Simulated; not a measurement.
## Li₂SiPbS₄: reading a single point

```
CELL_PARAMETERS angstrom
-3.24810 3.24810 3.88724
3.24810 -3.24810 3.88724
3.24810 3.24810 -3.88724
ATOMIC_POSITIONS crystal
Li 0.75000 0.25000 0.50000
Li 0.25000 0.75000 0.50000
Pb 0.50000 0.50000 0.00000
Si 0.00000 0.00000 0.00000
S 0.34781 0.34781 0.38182
S 0.65219 0.03401 0.00000
S 0.96599 0.96599 0.61818
S 0.03401 0.65219 0.00000
```

Method: PBE, no spin polarisation; PAW, plane waves to 420 eV, 6×6×6 Γ-centred mesh, fermi-dirac occupations (width 0.1 eV), atoms fixed.

- Stress: The pressure is 0.6 GPa (compression positive), so with the atoms held at these fractions the cell would first expand.
- Charges: Bader charges in e: Li +0.88, Si +2.56, Pb +1.08, S -1.35. In the mean Si gives up most and S takes most.
- Band edges: Within 0.7 eV of the edges, the states project mainly on S p (92 %) below the gap and on Pb p (66 %) and S p (12 %) above it.
- Formation energy: -0.96 eV an atom against the elements' usual phases (free molecules for gases, crystals otherwise, with no correction for O₂ or N₂), so it is bound against them; other compounds may still compete. Relaxing would lower it.
- Electronic structure: The gap is 2.30 eV, indirect (the least direct gap found is 2.36 eV). A semilocal functional usually gives too small a gap.

Origin: a database entry at a rescaled volume. Caveats: no spin-orbit coupling, which can shift this gap by tenths of an eV.

The run behind this (8 atoms in its input) took 56 s of wall time on one thread (processor not recorded). The program was a development build.
